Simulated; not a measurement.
# Ti2Sn (P6_3/mmc): notebook, part 2 of 2

### 3 Band structure, PBEsol, spin-orbit coupling, no magnetisation

Contents of input.yaml:

```yaml
crystal:
  lattice:
    - [4.653, 0.0, 0.0]
    - [-2.3265, 4.0296162038, 0.0]
    - [0.0, 0.0, 5.7]
  atoms:
    - { symbol: Sn, position: [0.6666666667, 0.3333333333, 0.75] }
    - { symbol: Sn, position: [0.3333333333, 0.6666666667, 0.25] }
    - { symbol: Ti, position: [0.0, 0.0, 0.5] }
    - { symbol: Ti, position: [0.0, 0.0, 0.0] }
    - { symbol: Ti, position: [0.6666666667, 0.3333333333, 0.25] }
    - { symbol: Ti, position: [0.3333333333, 0.6666666667, 0.75] }
hamiltonian:
  xc: pbesol
  pseudopotentials: { kind: paw_fr }
magnetization:
  noncollinear: true
  spin_orbit: true
kpoints:
  mp_grid: { grid: [7, 7, 5] }
  band_path:
    path:
      - [[0.0, 0.0, 0.0], [0.5, 0.0, 0.0], [0.3333333333, 0.3333333333, 0.0], [0.0, 0.0, 0.0], [0.0, 0.0, 0.5], [0.5, 0.0, 0.5], [0.3333333333, 0.3333333333, 0.5], [0.0, 0.0, 0.5]]
      - [[0.5, 0.0, 0.5], [0.5, 0.0, 0.0]]
      - [[0.3333333333, 0.3333333333, 0.0], [0.3333333333, 0.3333333333, 0.5]]
    npoints: 14
scf:
  occupations: { method: fermi_dirac, width: 0.05 }
  n_extra_bands: 15
output:
  forces: true
  stress: true
  eigenvalues: true
  fatbands: false
  write_density: true
  write_potential: true
  elf: true
  volumetric_format: npy
```

Potentials or basis: built-in PAW.

Launch:

```console
dft run input.yaml --threads 2 --pin off --max-ram 5632MiB --backend cpu --events-out ev --progress --plain --runs-dir out
```

The log of the run:

```text
Warning: RAYON_NUM_THREADS=2 ignored (pool sized by the plan → 2); use --threads N
scf.n_extra_bands = 15 over 76 filled bands (N_el = 76.0): the run solves 91 bands
Engine: dft, x86_64-unknown-linux-gnu
Pseudopotentials: kind: paw_fr
Pseudopotential: Sn, paw_fr, valence charge 14, recommended cutoff 420 eV (normal), Sn.paw#standard-fr
Pseudopotential: Ti, paw_fr, valence charge 12, recommended cutoff 420 eV (normal), Ti.paw#standard-fr
Functional definition: PBEsol
  exchange = pbesol_x
  correlation = pbesol_c
non-collinear run that drives no moment, with spin-orbit: no starting moment large enough to seed its density (crystal.atoms[].spin), no starting occupations that ask for one, no magnetisation constraint and no magnetic field, so the semilocal B_xc is pinned to zero
Crystal: 6 atoms, lattice volume = 106.874 Å³
Basis set: ecut = 420 eV, 2125 PW (Γ), exchange–correlation on 64×64×80 points (8 copies of the dense FFT grid, shifted against one another)
Bands: 91, of which v1, the nominal top of the filled ones, is band 76 counted from 1 (75 counted from 0)
Symmetry: 24 space group operations + 24 with time reversal
Magnetic group: BNS 194.264 (UNI 1494), of the structure as read, at distance tolerance 4.7e-5 Å
k-points: 24 of 245
Projection manifold: j_resolved (fully-relativistic pseudo-atomic orbitals)
Non-local potential: Sn, projectors of the file, l = 0: 2, l = 1: 4, l = 2: 4, l = 3: 4
Non-local potential: Ti, projectors of the file, l = 0: 3, l = 1: 4, l = 2: 6, l = 3: 2
PAW form: soft (Blöchl's): semilocal exchange-correlation on the pseudo side does not see the compensation charge
PAW frozen core: Sn, regenerated for the run's functional, and the local potential with it (the file was generated under x = pbe(κ = 0.804, μ = 0.2195149727645171), c = pbe(β = 0.06672455060314922))
PAW frozen core: Ti, regenerated for the run's functional, and the local potential with it (the file was generated under x = pbe(κ = 0.804, μ = 0.2195149727645171), c = pbe(β = 0.06672455060314922))
PAW one-centre angular grid: Sn, 590 points (default); XC on 64 Gauss nodes
PAW one-centre angular grid: Ti, 590 points (default); XC on 96 Gauss nodes
Initial density: superposition of atomic densities (chi_scale 0.1, normalization cell, long waves kept (reshape's long-wave potential 0.00 eV rms))
[... 20 lines left out ...]
  site 0: m = (+0.0000, +0.0000, +0.0000) μB, |m| = 0.0000 μB  (R = 1.11 Å)
  site 1: m = (+0.0000, +0.0000, +0.0000) μB, |m| = 0.0000 μB  (R = 1.11 Å)
  site 2: m = (+0.0000, +0.0000, +0.0000) μB, |m| = 0.0000 μB  (R = 1.18 Å)
  site 3: m = (+0.0000, +0.0000, +0.0000) μB, |m| = 0.0000 μB  (R = 1.18 Å)
  site 4: m = (+0.0000, +0.0000, +0.0000) μB, |m| = 0.0000 μB  (R = 1.11 Å)
  site 5: m = (+0.0000, +0.0000, +0.0000) μB, |m| = 0.0000 μB  (R = 1.11 Å)
Free energy (F): -21801.969560 eV
Harris-Foulkes:  -21801.969560 eV  (|F-HF|=4.69e-10)
Internal energy: -21801.946716 eV  (E = F + TS)
E sigma→0 (E₀):  -21801.958138 eV
Entropy (-TS):   -0.022844 eV (-3.807 meV/atom)
Fermi energy:    14.537453 eV
--- Per-component energies (eV) ---
  E_band       = -632.267968
  E_kinetic    = 1474.284381
  E_local      = -4410.636204  (includes V_loc(G=0)·N_el)
  E_nonlocal   = -18.430498
  E_hartree    = 2205.499874
  E_xc         = -1149.093862
  E_vxc        = -685.009643  (∫ρ·V_xc dr)
  E_paw        = -12232.335615  (= ΣΔE_a)
  E_vpaw       = -1403.476738  (= ΣTr[D̂ρ^β])
  E_aug_tail   = 0.000473  (compensation charges beyond the density's cutoff)
  E_ewald      = -7672.371109
  E_core_change = 1.135845  (= ΣΔE_core)
  E_smearing   = -0.022844  (= −TS)
  E_closure    = 0.000000  (closes the sum)
  Σ components = -21801.969560   (vs F -21801.969560, Δ=0.00e0)
--- Forces (eV/Å), atoms counted from 1 ---
  atom   1  Sn     0.00000000     0.00000000     0.00000000
  atom   2  Sn     0.00000000    -0.00000000     0.00000000
  atom   3  Ti    -0.00000000    -0.00000000     0.00000000
  atom   4  Ti     0.00000000     0.00000000    -0.00000000
  atom   5  Ti    -0.00000000     0.00000000     0.00000000
  atom   6  Ti     0.00000000    -0.00000000     0.00000000
  max |Σ_I F_I| component: 6.94e-18 eV/Å
--- Stress (GPa, compression-positive) ---
        1.783671       0.000000       0.000000
       -0.000000       1.783671       0.000000
        0.000000       0.000000      -5.244716
  P = ⅓ Tr σ = -0.5591 GPa (-5.591 kbar)
--- Band table (eV; the first three rows and the last of 24) ---
  k-point 0: bands = ["-42.1007", "-42.1007", "-42.0878", "-42.0878", "-41.9556", "-41.9556", "-41.9139", "-41.9139", "-18.9794", "-18.9794", "-18.9643", "-18.9643", "-18.8277", "-18.8277", "-18.7150", "-18.7150", "-18.3506", "-18.3506", "-18.3311", "-18.3311", "-18.3187", "-18.3187", "-18.2368", "-18.2368", "-18.2132", "-18.2132", "-18.1107", "-18.1107", "-18.0685", "-18.0685", "-17.9078", "-17.9078", "-7.1149", "-7.1149", "-7.0898", "-7.0898", "-7.0771", "-7.0771", "-7.0642", "-7.0642", "-6.0923", "-6.0923", "-6.0704", "-6.0704", "-6.0606", "-6.0606", "-6.0404", "-6.0404", "-6.0352", "-6.0352", "-6.0181", "-6.0181", "4.4653", "4.4653", "7.3341", "7.3341", "10.1751", "10.1751", "11.1890", "11.1890", "11.3630", "11.3630", "12.5444", "12.5444", "12.7312", "12.7312", "13.1430", "13.1430", "13.3154", "13.3154", "13.3236", "13.3236", "13.6744", "13.6744", "13.6842", "13.6842", "15.4229", "15.4229", "15.4472", "15.4472", "15.8210", "15.8210", "15.9941", "15.9941", "16.5648", "16.5648", "16.5874", "16.5874", "16.5934", "16.5934", "16.6057"]
  k-point 1: bands = ["-42.0992", "-42.0992", "-42.0888", "-42.0888", "-41.9519", "-41.9519", "-41.9181", "-41.9181", "-18.9787", "-18.9787", "-18.9674", "-18.9674", "-18.8094", "-18.8094", "-18.7203", "-18.7203", "-18.3526", "-18.3526", "-18.3351", "-18.3351", "-18.3119", "-18.3119", "-18.2464", "-18.2464", "-18.1882", "-18.1882", "-18.1049", "-18.1049", "-18.0715", "-18.0715", "-17.9417", "-17.9417", "-7.1104", "-7.1104", "-7.0900", "-7.0900", "-7.0758", "-7.0758", "-7.0653", "-7.0653", "-6.0876", "-6.0876", "-6.0704", "-6.0704", "-6.0562", "-6.0562", "-6.0391", "-6.0391", "-6.0352", "-6.0352", "-6.0218", "-6.0218", "4.6596", "4.6596", "6.9041", "6.9041", "10.5405", "10.5405", "11.2539", "11.2539", "11.4193", "11.4193", "12.2126", "12.2126", "12.3845", "12.3845", "13.1654", "13.1654", "13.5827", "13.5827", "13.6025", "13.6025", "13.7191", "13.7191", "13.7255", "13.7255", "15.0602", "15.0602", "15.5765", "15.5765", "15.6033", "15.6033", "16.0801", "16.0801", "16.5476", "16.5476", "16.5521", "16.5521", "16.5749", "16.5749", "16.5872"]
  k-point 2: bands = ["-42.0956", "-42.0956", "-42.0916", "-42.0916", "-41.9419", "-41.9419", "-41.9290", "-41.9290", "-18.9766", "-18.9766", "-18.9727", "-18.9727", "-18.7709", "-18.7709", "-18.7381", "-18.7381", "-18.3520", "-18.3520", "-18.3444", "-18.3444", "-18.2936", "-18.2936", "-18.2690", "-18.2690", "-18.1199", "-18.1199", "-18.0924", "-18.0924", "-18.0800", "-18.0800", "-18.0259", "-18.0259", "-7.1005", "-7.1005", "-7.0927", "-7.0927", "-7.0725", "-7.0725", "-7.0685", "-7.0685", "-6.0784", "-6.0784", "-6.0721", "-6.0721", "-6.0451", "-6.0451", "-6.0366", "-6.0366", "-6.0354", "-6.0354", "-6.0319", "-6.0319", "5.2160", "5.2160", "6.0385", "6.0385", "11.3054", "11.3054", "11.5453", "11.5453", "11.6013", "11.6013", "11.7430", "11.7430", "11.9297", "11.9297", "12.5416", "12.5416", "13.8149", "13.8149", "13.8164", "13.8164", "13.8211", "13.8211", "13.8273", "13.8273", "14.8964", "14.8964", "15.6354", "15.6354", "15.9805", "15.9805", "16.0052", "16.0052", "16.4180", "16.4180", "16.4187", "16.4187", "16.5880", "16.5880", "16.5906"]
  k-point 23: bands = ["-42.0891", "-42.0891", "-42.0888", "-42.0888", "-41.9478", "-41.9478", "-41.9318", "-41.9318", "-18.9704", "-18.9704", "-18.9655", "-18.9655", "-18.8033", "-18.8033", "-18.7697", "-18.7697", "-18.3795", "-18.3795", "-18.3304", "-18.3304", "-18.2606", "-18.2606", "-18.2365", "-18.2365", "-18.1355", "-18.1355", "-18.0936", "-18.0936", "-18.0841", "-18.0841", "-18.0148", "-18.0148", "-7.0957", "-7.0957", "-7.0919", "-7.0919", "-7.0822", "-7.0822", "-7.0800", "-7.0800", "-6.0723", "-6.0723", "-6.0677", "-6.0677", "-6.0528", "-6.0528", "-6.0516", "-6.0516", "-6.0422", "-6.0422", "-6.0373", "-6.0373", "6.6043", "6.6043", "6.7914", "6.7914", "9.9302", "9.9302", "10.0344", "10.0344", "10.8279", "10.8279", "11.4762", "11.4762", "12.5279", "12.5279", "12.6174", "12.6174", "14.0121", "14.0121", "14.1484", "14.1484", "14.2471", "14.2471", "14.2682", "14.2682", "14.6831", "14.6831", "14.7326", "14.7326", "15.2147", "15.2147", "15.2888", "15.2888", "15.7916", "15.7916", "16.0536", "16.0536", "16.1714", "16.1714", "16.1906"]
```

It took 57 s on 2 threads of AMD EPYC 9R45 (Zen 5), shared host; peak memory 1.7 GiB.

What came out:

```
Free energy             : -21801.9696 eV
Pressure                : -0.6 GPa
Band gap along the path : none (metal or under the smearing width)
```

Stress tensor (GPa, compression positive):
```
 1.78  0.00  0.00
 0.00  1.78  0.00
 0.00  0.00 -5.24
```

Levels at the corners of the path, in eV from the Fermi level:
```
point  band 74  band 75  band 76  band 77  band 78  band 79
    Γ    -0.86    -0.85    -0.85     0.89     0.89     0.91
    M    -0.58    -0.10    -0.10     0.27     0.27     0.30
    K    -0.39    -0.38    -0.38     0.45     0.45     0.50
    Γ    -0.86    -0.85    -0.85     0.89     0.89     0.91
    A    -0.69    -0.69    -0.69     0.70     0.70     0.70
    L    -0.39    -0.39    -0.39     0.28     0.28     0.28
    H    -0.30    -0.30    -0.30     0.13     0.13     0.15
    A    -0.69    -0.69    -0.69     0.70     0.70     0.70
    L    -0.39    -0.39    -0.39     0.28     0.28     0.28
    M    -0.58    -0.10    -0.10     0.27     0.27     0.30
    K    -0.39    -0.38    -0.38     0.45     0.45     0.50
    H    -0.30    -0.30    -0.30     0.13     0.13     0.15
```

Caveat: the PAW data sets come from PBE, with cores solved anew for the run's functional, which leaves a small shift of forces and pressure.
